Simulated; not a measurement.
# Two self-consistent states of La2NiO4, part 2 of 2

An SCF can end in more than one state. Here La2NiO4, a database structure at a slightly changed volume, is run from each state found earlier: which lies lowest, and what else changes?

DFT, PBE, with U_eff = 2.5 eV on Ni d, plane waves, PAW.

## (4) Run from state B

input.yaml reads:

```yaml
crystal:
  lattice:
    - [-2.72892661, 0.0, 6.26502945]
    - [0.0, -5.53556647, 0.0]
    - [2.72892661, 0.0, 6.26502945]
  atoms:
    - { symbol: La, position: [0.3634, 0.0099, 0.3634] }
    - { symbol: La, position: [0.8634, 0.4901, 0.8634] }
    - { symbol: La, position: [0.6366, 0.9901, 0.6366] }
    - { symbol: La, position: [0.1366, 0.5099, 0.1366] }
    - { symbol: Ni, position: [0.0, 0.0, 0.0] }
    - { symbol: Ni, position: [0.5, 0.5, 0.5] }
    - { symbol: O, position: [0.7405, 0.75, 0.2405] }
    - { symbol: O, position: [0.7595, 0.25, 0.2595] }
    - { symbol: O, position: [0.2595, 0.25, 0.7595] }
    - { symbol: O, position: [0.2405, 0.75, 0.7405] }
    - { symbol: O, position: [0.1778, 0.9603, 0.1778] }
    - { symbol: O, position: [0.6778, 0.5397, 0.6778] }
    - { symbol: O, position: [0.8222, 0.0397, 0.8222] }
    - { symbol: O, position: [0.3222, 0.4603, 0.3222] }
  symmetry: { detect: false, time_reversal: true }
kpoints:
  mp_grid: { grid: [4, 3, 4], shift: [0.5, 0.0, 0.5] }
  band_path:
    path:
      - [0.0, 0.0, 0.0]
      - [0.0, 0.0, -0.5]
      - [0.0, 0.5, -0.5]
      - [0.0, 0.5, 0.0]
      - [-0.5, 0.5, -0.5]
    npoints: 13
magnetization:
  spin_polarized: true
scf:
  occupations: { method: fermi_dirac }
  lower_state_search: "off"
  max_iter: 200
hamiltonian:
  pseudopotentials: { kind: paw }
  xc: pbe
  hubbard:
    projectors: all-electron-ortho-atomic
    sites: [{ species: Ni, l: d, u_eff: 2.5 }]
basis:
  ecutwfc: 420
  fft_grid_basis: typed
output:
  forces: true
  stress: true
  eigenvalues: true
  bader: true
  populations: true
  elf: true
  write_potential: true
  volumetric_format: npy
  dos:
    e_range: [-12, 8]
    de: 0.05
    projected: { site_lists: { La: [La], Ni: [Ni], O: [O] } }
checkpoint:
  read: saved_state
```

Standard output:

```text
Warning: checkpoint.read: basis.xc_grid differs: saved 1, current 2 (points along each axis for each point of the dense box; where the key is left out runs that use forces, runs that use the stress, dielectric runs by a finite field, finite-displacement phonons, runs of phonons.displacement_patterns under a GGA or a meta-GGA, phonons by method: dfpt, dielectric runs by the response, runs on support functions, runs on PAW files under a meta-GGA or a hybrid on one, runs at kind: all_electron or under a hybrid on a GGA, runs under a text's formulas of a gradient, and runs on PAW files that evaluate rPW86 or Becke's exchange or LYP's correlation can take a finer level, which can go by the root key accuracy; a number is taken as typed: the saved number, typed, holds this deck to the state's level, where the deck is accepted there); the SCF iterates at this deck's level from the saved density; a trajectory continued from that state goes on on another energy surface; basis.xc_grid: 1, typed and accepted, keeps it on the saved one
Warning: RAYON_NUM_THREADS=2 ignored (pool sized by the plan → 2); use --threads N
La: projections on atomic orbitals take those of the free atom [Kr 4d10] 4f0 5s2 5p6 5d1 6s2, of charge +0.00 (hamiltonian.pseudopotentials.projection_atoms); the dataset's partial waves leave at most 1.9e-5 of an orbital's norm unspanned inside its sphere
Ni: projections on atomic orbitals take those of the free atom [Ne] 3s2 3p6 3d8 4s2, of charge +0.00 (hamiltonian.pseudopotentials.projection_atoms); the dataset's partial waves leave at most 1.6e-6 of an orbital's norm unspanned inside its sphere
O: projections on atomic orbitals take those of the free atom [He] 2s2 2p4, of charge +0.00 (hamiltonian.pseudopotentials.projection_atoms); the dataset's partial waves leave at most 1.9e-8 of an orbital's norm unspanned inside its sphere
band count auto-derived: 80 (N_el = 128.0; filled up to band 64; 78 by the electrons, moments and atoms)
Engine: dft, x86_64-unknown-linux-gnu
Pseudopotentials: kind: paw
Pseudopotential: La, paw, valence charge 11, recommended cutoff 420 eV (normal), La.paw
Pseudopotential: Ni, paw, valence charge 18, recommended cutoff 420 eV (normal), Ni.paw
Pseudopotential: O, paw, valence charge 6, recommended cutoff 420 eV (normal), O.paw
Functional definition: PBE
  parameter kappa = 0.804
  parameter beta = 0.06672455060314922
  exchange = pbe_x(kappa = kappa, mu = beta*pi^2/3)
  correlation = pbe_c(beta = beta)
Crystal: 14 atoms, lattice volume = 189.281 Å³
Basis set: ecut = 420 eV, 3703 PW (Γ), exchange–correlation on 96×80×96 points (8 copies of the dense FFT grid, shifted against one another)
Bands: 80, of which v1, the nominal top of the filled ones, is band 64 counted from 1 (63 counted from 0)
Symmetry: 1 space group operations
k-points: 24 of 48 (time reversal used)
Non-local potential: La, projectors of the file, l = 0: 3, l = 1: 2, l = 2: 2, l = 3: 3
Non-local potential: Ni, projectors of the file, l = 0: 3, l = 1: 2, l = 2: 3, l = 3: 1
Non-local potential: O, projectors of the file, l = 0: 2, l = 1: 2, l = 2: 1
PAW form: soft (Blöchl's): semilocal exchange-correlation on the pseudo side does not see the compensation charge
PAW one-centre angular grid: La, 590 points (default); XC on 64 Gauss nodes
PAW one-centre angular grid: Ni, 590 points (default); XC on 64 Gauss nodes
PAW one-centre angular grid: O, 110 points (default); XC on 64 Gauss nodes
Initial density: read from a saved state, or passed on in memory by an earlier SCF of this step, an earlier step, the calling program or the single point that the run made first
Initial wavefunctions: pseudopotential atomic-orbital guess
Functional: x = pbe(κ = 0.804, μ = 0.2195149727645171), c = pbe(β = 0.06672455060314922)
iter 1 solved again at ethr=4.05e-5 eV; its pass at ethr=3.10e-3 eV (dr2=5.18e-2 eV) is discarded
SCF iter   1: F=—  HF=-41232.401593 eV  |F-HF|=—  |Δ(HF+E_count)|=         —  Δρ=1.66e-2 (↑1.65e-2 ↓1.66e-2)  dr2=5.11e-2  dr2_m=2.93e-1  M=0.000 μB ∫|m|=3.662 μB  β_m=0.30  ethr=4.05e-5  ⟨swp⟩=3.0  Hψ=21770  notcnv=0
preconditioner: auto → Resta (q_TF=auto, 2.556 Å⁻¹)  ε∞=7.1  [insulator: Δε(μ)=1.574 eV  Ē_g=11.186 eV  σ=0.100 eV  W_gap=1.00  n_scr=50 (ndim 8)  ℏωp=27.5 eV  f_vac=0.010  D(μ)=0.00/eV (n_scr^D=0)  ε∞_Penn≈7.1]
spin=Collinear: Resta preconditioning applied to the charge; magnetization (m = ρ↑ − ρ↓) channel mixes plain (no charge-response kernel on spin).
SCF iter   2: F=—  HF=-41233.309903 eV  |F-HF|=—  |Δ(HF+E_count)|=   9.08e-1  Δρ=1.16e-2 (↑1.16e-2 ↓1.16e-2)  dr2=2.36e-2  dr2_m=1.43e-1  M=0.000 μB ∫|m|=3.651 μB  β_m=0.64  ethr=3.99e-5  ⟨swp⟩=2.0  Hψ=5917  notcnv=0
SCF iter   3: F=—  HF=-41234.553457 eV  |F-HF|=—  |Δ(HF+E_count)|=    1.24e0  Δρ=9.04e-4 (↑9.04e-4 ↓9.03e-4)  dr2=3.84e-3  dr2_m=1.63e-4  M=0.000 μB ∫|m|=3.637 μB  β_m=0.57  ethr=1.84e-5  ⟨swp⟩=2.3  Hψ=7738  notcnv=0
SCF iter   4: F=—  HF=-41234.555608 eV  |F-HF|=—  |Δ(HF+E_count)|=   2.15e-3  Δρ=2.27e-4 (↑2.22e-4 ↓2.27e-4)  dr2=9.23e-5  dr2_m=4.38e-5  M=0.000 μB ∫|m|=3.634 μB  β_m=0.66  ethr=3.00e-6  ⟨swp⟩=2.0  Hψ=6358  notcnv=0
SCF iter   5: F=—  HF=-41234.555921 eV  |F-HF|=—  |Δ(HF+E_count)|=   3.12e-4  Δρ=1.05e-4 (↑1.05e-4 ↓9.07e-5)  dr2=2.20e-5  dr2_m=6.86e-6  M=0.000 μB ∫|m|=3.634 μB  β_m=0.83  ethr=7.21e-8  ⟨swp⟩=2.0  Hψ=6914  notcnv=0
SCF iter   6: F=—  HF=-41234.555978 eV  |F-HF|=—  |Δ(HF+E_count)|=   5.73e-5  Δρ=1.40e-4 (↑8.41e-5 ↓1.40e-4)  dr2=5.52e-5  dr2_m=3.10e-6  M=0.000 μB ∫|m|=3.633 μB  β_m=0.60  ethr=1.72e-8  ⟨swp⟩=2.1  Hψ=6922  notcnv=0  recentre
SCF iter   7: F=—  HF=-41234.555965 eV  |F-HF|=—  |Δ(HF+E_count)|=   1.28e-5  Δρ=1.77e-5 (↑1.77e-5 ↓1.19e-5)  dr2=6.67e-7  dr2_m=1.33e-7  M=-0.000 μB ∫|m|=3.633 μB  β_m=0.76  ethr=1.72e-8  ⟨swp⟩=2.0  Hψ=6889  notcnv=0
SCF iter   8: F=—  HF=-41234.555966 eV  |F-HF|=—  |Δ(HF+E_count)|=   1.22e-6  Δρ=1.83e-5 (↑1.83e-5 ↓1.52e-5)  dr2=1.33e-6  dr2_m=3.50e-8  M=0.000 μB ∫|m|=3.633 μB  β_m=0.76  ethr=5.21e-10  ⟨swp⟩=2.1  Hψ=6924  notcnv=0
SCF iter   9: F=-41234.555966 eV  HF=-41234.555966 eV  |F-HF|=6.21e-8  |Δ(HF+E_count)|=   1.71e-7  Δρ=3.95e-6 (↑3.95e-6 ↓3.76e-6)  dr2=8.26e-8  dr2_m=1.58e-9  M=-0.000 μB ∫|m|=3.633 μB  ethr=7.81e-11  ⟨swp⟩=14.1  Hψ=33577  notcnv=0
SCF 1 converged in 9 iterations: F = -41234.555966 eV  dr2 = 8.26e-8
NSCF: frozen V_eff on 53 k-points
SCF converged after 9 iterations
Magnetization: -0.0000 μB (64.0000 up, 64.0000 down)
Absolute magnetization: 3.6351 μB (∫|ρ↑−ρ↓|, with the PAW one-centre terms)
Spin contamination: 1.7714 ħ² per cell (⟨S²⟩ above its minimum at these occupations)
Per-site moments (μB) at R_I (Å): [(-0.004302659613352065, 0.965963926099004), (0.004302615751102522, 0.9659639260990043), (-0.004302659487073318, 0.965963926099004), (0.004302617214404811, 0.965963926099004), (-1.4680040232202947, 0.8031667986303852), (1.4680216121182454, 0.8031667986303854), (-2.7177478047680632e-6, 0.8031667986303852), (-2.542380349975931e-6, 0.8031667986303854), (-2.714938085129408e-6, 0.8031667986303854), (-2.542779306712649e-6, 0.8031667986303852), (-0.05714764468166479, 0.9234461195002238), (0.057141849515169735, 0.9234461195002235), (-0.05714765395173412, 0.9234461195002235), (0.057141865826971665, 0.9234461195002238)]
Free energy (F): -41234.555966 eV
Harris-Foulkes:  -41234.555966 eV  (|F-HF|=6.21e-8)
Internal energy: -41234.555846 eV  (E = F + TS)
E sigma→0 (E₀):  -41234.555906 eV
Entropy (-TS):   -0.000120 eV (-0.009 meV/atom)
Fermi energy:    13.527030 eV
--- Per-component energies (eV) ---
  E_band       = -641.440392
  E_kinetic    = 2728.874987
  E_local      = -14478.260391  (includes V_loc(G=0)·N_el)
  E_nonlocal   = 2053.746088
  E_hartree    = 6118.239798
  E_xc         = -1320.759023
  E_vxc        = -1566.895157  (∫ρ·V_xc dr)
  E_hubbard    = 1.217176  (on-site DFT+U / exact-exchange correction)
  E_vhub       = -18.484606  (the Hubbard potential's part of the band-sum identity)
  E_paw        = -26195.296801  (= ΣΔE_a)
  E_vpaw       = -1596.911973  (= ΣTr[D̂ρ^β])
  E_aug_tail   = 0.020369  (compensation charges beyond the density's cutoff)
  E_ewald      = -10142.338048
  E_smearing   = -0.000120  (= −TS)
  E_closure    = -0.000000  (closes the sum)
  Σ components = -41234.555966   (vs F -41234.555966, Δ=0.00e0)
--- Forces (eV/Å), atoms counted from 1 ---
  atom   1  La    -0.00000600    -0.03516600     0.05043590
  atom   2  La     0.00000344     0.03508501     0.05041756
  atom   3  La     0.00000611     0.03516468    -0.05043645
  atom   4  La    -0.00000358    -0.03508362    -0.05041809
  atom   5  Ni    -0.00000009    -0.00000114     0.00000026
  atom   6  Ni     0.00000012     0.00000105     0.00000023
  atom   7  O      0.00002371     0.00002691    -0.07201023
  atom   8  O      0.00002207    -0.00003081     0.07200065
  atom   9  O     -0.00002372    -0.00002690     0.07201018
  atom  10  O     -0.00002208     0.00003082    -0.07200076
  atom  11  O      0.00000841     0.05655496     0.07933277
  atom  12  O      0.00000323    -0.05659595     0.07933212
  atom  13  O     -0.00000839    -0.05655476    -0.07933280
  atom  14  O     -0.00000323     0.05659575    -0.07933218
  max |Σ_I F_I| component: 8.36e-7 eV/Å
--- Stress (GPa, compression-positive) ---
        3.160703      -0.000047       0.000019
       -0.000011       3.392437      -0.000094
       -0.000009      -0.000008       1.539682
  P = ⅓ Tr σ = 2.6976 GPa (26.976 kbar)
--- Band table (eV; the first three rows and the last of 48) ---
  k-point 0 ↑: bands = ["-91.1669", "-89.2171", "-51.6931", "-51.4987", "-51.4818", "-49.7495", "-49.6159", "-49.6146", "-18.9466", "-18.7764", "-18.7417", "-18.6792", "-6.5408", "-5.7992", "-5.6583", "-5.2033", "-5.1353", "-5.0228", "-4.7893", "-4.7797", "-3.0215", "-2.8419", "-2.7781", "-2.4746", "-2.3726", "-2.3275", "-2.0723", "-2.0594", "-1.8963", "-1.7016", "-1.5519", "-1.1409", "5.7437", "7.1680", "7.4383", "7.8794", "7.9407", "8.0157", "8.2298", "8.4397", "8.4528", "9.0039", "9.1806", "9.4621", "9.5441", "9.6209", "9.6374", "9.6730", "9.8525", "9.9760", "9.9873", "10.4327", "10.4495", "10.5186", "10.5849", "10.8670", "10.8695", "10.9640", "10.9994", "11.3315", "11.6687", "11.7982", "11.9641", "12.0712", "14.6291", "14.6782", "15.4145", "15.4506", "15.7721", "15.7803", "15.8175", "15.8605", "15.8673", "15.9750", "15.9790", "16.0027", "16.0274", "16.0282", "16.0539", "16.0996"]
  k-point 1 ↑: bands = ["-91.1669", "-89.2171", "-51.6931", "-51.4987", "-51.4818", "-49.7495", "-49.6159", "-49.6146", "-18.8995", "-18.7945", "-18.7547", "-18.6941", "-6.4319", "-5.9115", "-5.6692", "-5.3193", "-5.2575", "-5.0161", "-4.9342", "-4.8427", "-2.8233", "-2.7984", "-2.5828", "-2.4630", "-2.3472", "-2.2003", "-2.1854", "-2.0278", "-1.7082", "-1.6163", "-1.4880", "-1.2773", "6.0841", "7.1393", "7.5449", "7.6044", "7.9191", "8.0981", "8.2331", "8.3849", "8.4737", "8.8428", "9.0347", "9.2304", "9.3153", "9.3984", "9.5891", "9.6806", "9.7464", "9.9582", "10.0247", "10.2822", "10.3276", "10.5448", "10.5984", "10.6745", "10.7228", "10.8139", "10.9578", "11.6055", "11.6626", "11.6888", "11.9730", "12.2849", "14.7145", "14.7820", "15.4071", "15.6288", "15.6758", "15.8115", "15.8196", "15.8670", "15.8997", "15.9567", "16.0024", "16.0399", "16.0550", "16.0748", "16.0868", "16.0917"]
  k-point 2 ↑: bands = ["-91.1669", "-89.2171", "-51.6931", "-51.4987", "-51.4818", "-49.7495", "-49.6159", "-49.6146", "-18.8589", "-18.8241", "-18.7466", "-18.7104", "-6.2857", "-6.1226", "-5.4450", "-5.4273", "-5.3938", "-5.2323", "-5.0667", "-4.8354", "-2.7361", "-2.6254", "-2.6126", "-2.3668", "-2.3601", "-2.2436", "-2.1000", "-1.9844", "-1.5806", "-1.4505", "-1.3745", "-1.3288", "6.7284", "6.9463", "7.1245", "7.8153", "7.9693", "8.0121", "8.3035", "8.3694", "8.4211", "8.4634", "8.7333", "9.0922", "9.1990", "9.3723", "9.5149", "9.5624", "9.5941", "9.7751", "9.9501", "10.1737", "10.3139", "10.4716", "10.4865", "10.6116", "10.7910", "11.0290", "11.2179", "11.3939", "11.4721", "11.6087", "11.9081", "12.6924", "14.7344", "15.3475", "15.4019", "15.5417", "15.5628", "15.6131", "15.8352", "15.8915", "15.9057", "15.9225", "15.9933", "16.0235", "16.0849", "16.0981", "16.1128", "16.1370"]
  k-point 23 ↓: bands = ["-91.1672", "-89.2168", "-51.6934", "-51.4990", "-51.4821", "-49.7493", "-49.6156", "-49.6143", "-18.8463", "-18.8275", "-18.7402", "-18.7207", "-6.3208", "-6.1477", "-5.8917", "-5.6680", "-5.2672", "-5.2144", "-4.8616", "-4.7746", "-2.6103", "-2.5341", "-2.4312", "-2.3497", "-2.2724", "-2.2501", "-2.1294", "-1.9599", "-1.5015", "-1.3918", "-1.2934", "-1.2500", "6.3995", "6.9298", "7.6012", "7.6657", "7.7964", "7.9059", "8.0954", "8.3380", "8.4160", "8.6954", "8.8435", "8.9903", "9.0431", "9.2228", "9.3022", "9.4301", "9.5941", "9.8957", "9.9799", "10.0522", "10.1354", "10.1511", "10.4336", "10.5446", "10.6867", "10.8768", "11.2474", "11.4485", "11.5617", "11.6431", "11.8979", "11.9740", "14.8337", "15.1866", "15.5283", "15.5630", "15.6497", "15.6957", "15.8346", "15.8754", "16.0037", "16.0186", "16.0465", "16.0554", "16.1236", "16.1264", "16.1370", "16.1466"]
Occupation matrices written to <dir>
--- Löwdin populations: 14 sites ---
  site symbol       q [e]    m [muB]
     0     La     10.1357    -0.0084
     1     La     10.1357     0.0084
     2     La     10.1357    -0.0084
     3     La     10.1357     0.0084
     4     Ni     16.8150    -1.4586
     5     Ni     16.8150     1.4586
     6      O      6.7074    -0.0000
     7      O      6.7074    -0.0000
     8      O      6.7074    -0.0000
     9      O      6.7074    -0.0000
    10      O      6.6475    -0.0643
    11      O      6.6475     0.0642
    12      O      6.6475    -0.0643
    13      O      6.6475     0.0642
  spilling = 0.003184 (of n_electrons = 128.000000)
--- Bader charges: 14 sites ---
  site symbol  charge [e]  shift [e]    m [muB]
     0     La      2.0259     0.0001    -0.0078
     1     La      2.0259     0.0001     0.0078
     2     La      2.0259     0.0001    -0.0078
     3     La      2.0259     0.0001     0.0078
     4     Ni      1.1423     0.0069    -1.5044
     5     Ni      1.1423     0.0069     1.5043
     6      O     -1.2718     0.0036     0.0000
     7      O     -1.2718     0.0036     0.0000
     8      O     -1.2718     0.0036     0.0000
     9      O     -1.2718     0.0036     0.0000
    10      O     -1.3253     0.0002    -0.0579
    11      O     -1.3253     0.0002     0.0579
    12      O     -1.3253     0.0002    -0.0579
    13      O     -1.3253     0.0002     0.0579
  estimated error of the sums over rays = 3.8e-4 e
```

Wall time 3 min (2 threads of an x86-64 CPU, shared host); peak memory 1.9 GiB.

## (5) State B: levels and charges

States per cell by energy window, from dos.tsv and pdos.tsv (tetrahedra; eV from the Fermi level):

```tsv
from	to	total	up	down	La d	La f	Ni d	O p
-8.0	-7.0	1.86	0.93	0.93	0.12	0.02	0.35	1.13
-7.0	-6.0	3.22	1.61	1.61	0.18	0.02	1.07	1.75
-6.0	-5.0	11.79	5.89	5.89	1.10	0.11	3.25	6.60
-5.0	-4.0	12.59	6.29	6.29	1.74	0.14	2.20	7.93
-4.0	-3.0	15.50	7.74	7.74	1.11	0.46	1.86	11.41
-3.0	-2.0	10.85	5.42	5.42	0.41	0.23	3.51	6.39
-2.0	-1.0	8.10	4.05	4.05	0.21	0.10	4.32	3.22
-1.0	0.0	0.13	0.06	0.06	0.00	0.00	0.05	0.07
0.0	1.0	0.05	0.03	0.03	0.03	0.01	0.01	0.00
1.0	2.0	6.14	3.07	3.07	1.18	2.11	2.06	0.53
```

The bands computed are complete only to about 2.5 eV above the Fermi level.

Gathered by element (positive charge: electrons given up): Löwdin charges also hold the electrons that the projection spills.

```tsv
element	atoms	Bader charge (e)	Bader volume (Å³)	Löwdin charge (e)	Bader moment, size (μB)
La	4	+2.03	18.2	+0.87	0.01
Ni	2	+1.14	8.3	+1.19	1.50
O	8	-1.33 to -1.27	10.6 to 14.4	-0.71 to -0.65	0.00 to 0.06
```

The Löwdin projection spills 0.3 % of the electrons and depends on the orbitals chosen; where it disagrees with Bader's partition, neither is an observable.

Occupation eigenvalues of the Hubbard shells:

```tsv
atom	shell	spin	eigenvalues
Ni5	d	up	0.20 0.29 0.98 0.98 0.98
Ni5	d	down	0.97 0.99 0.99 0.99 0.99
Ni6	d	up	0.97 0.99 0.99 0.99 0.99
Ni6	d	down	0.20 0.29 0.98 0.98 0.98
```

The main site moments: Ni5 down, Ni6 up.

## (6) Results

The summary covers parts 1 to 2.

```tsv
state	free energy (meV/atom)	largest site moment (μB)	size of the net moment (μB/cell)	gap (eV)	pressure (GPa)	largest force (eV/Å)	SCF cycles
A	29.1	1.54	3.87	semimetal	3.4	0.14	13
B	0.0	1.47	0.00	1.58	2.7	0.10	9
```

**Reading.** State B wins by 29.1 meV per atom over A. They differ in kind: A is a semimetal, B is gapped. At the same volume their pressures differ by 0.7 GPa. Every run converged, so convergence alone does not show that a state is the lowest.

Limits of this run: the k mesh is coarse for a cell without a gap; gaps of Fe, Co and Ni magnets can come out low on these datasets.
